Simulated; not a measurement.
WO3 — field gradients at the nuclei

The cell is a Materials Project structure (computed, not necessarily an observed phase), taken as it stands.

Space group P6/mmm (No. 191); a = 7.4029, c = 3.8064 Å, γ = 120.00°.

```
site  Wyckoff  site symmetry       x       y       z
   W       3f            mmm  0.5000  0.5000  0.0000
  O4       6l            mm2  0.2142  0.4285  0.0000
  O8       3g            mmm  0.0000  0.5000  0.5000
```

One atom of each set is listed.

All values are calculated (DFT, r2SCAN, plane waves and PAW, scalar-relativistic, 500 eV cutoff, Γ-centred 3×3×6 k-points, Fermi–Dirac smearing 0.02 eV), not measured.

C_Q = eQV_zz/h, which is 24.18 MHz for Q = 1 b and V_zz = 10²¹ V/m²; η = (V_xx − V_yy)/V_zz.

¹⁷O: I = 5/2, Q = -25.58 mb. Quadrupole moments are those of Pyykkö's year-2017 table.

```json
{"site": "W", "atoms": "3", "first shell": "6 O at 1.90–1.91 Å", "V_zz (10²¹ V/m²)": "9.01", "η": "1.00", "C_Q (MHz)": "–"}
{"site": "O4", "atoms": "6", "first shell": "2 W at 1.91 Å, angle 152°", "V_zz (10²¹ V/m²)": "2.98", "η": "0.39", "C_Q (MHz)": "-1.85"}
{"site": "O8", "atoms": "3", "first shell": "2 W at 1.90 Å, angle 180°", "V_zz (10²¹ V/m²)": "3.38", "η": "0.14", "C_Q (MHz)": "-2.09"}
```

At O4 V_zz runs parallel to the line that joins its two neighbours (within 1°). At O8 V_zz points along the line of its two bonds (within 1°).

W has no stable isotope with a ground-state quadrupole moment in the table, so no C_Q is given.

Without spin–orbit coupling the gradients at and beside W can be off by some per cent, at some sites by more. Where η is near 1 the sign of V_zz means little.

Hardware: 1 thread of Intel Xeon Platinum 8375C CPU @ 2.90GHz (Ice Lake) (x86_64; 44 cores open to the job, memory cap 2.5 GiB, no GPU), a shared host with a load of 0.5 a core. Wall time 24 s, CPU time 23 s, peak memory 0.94 GiB.
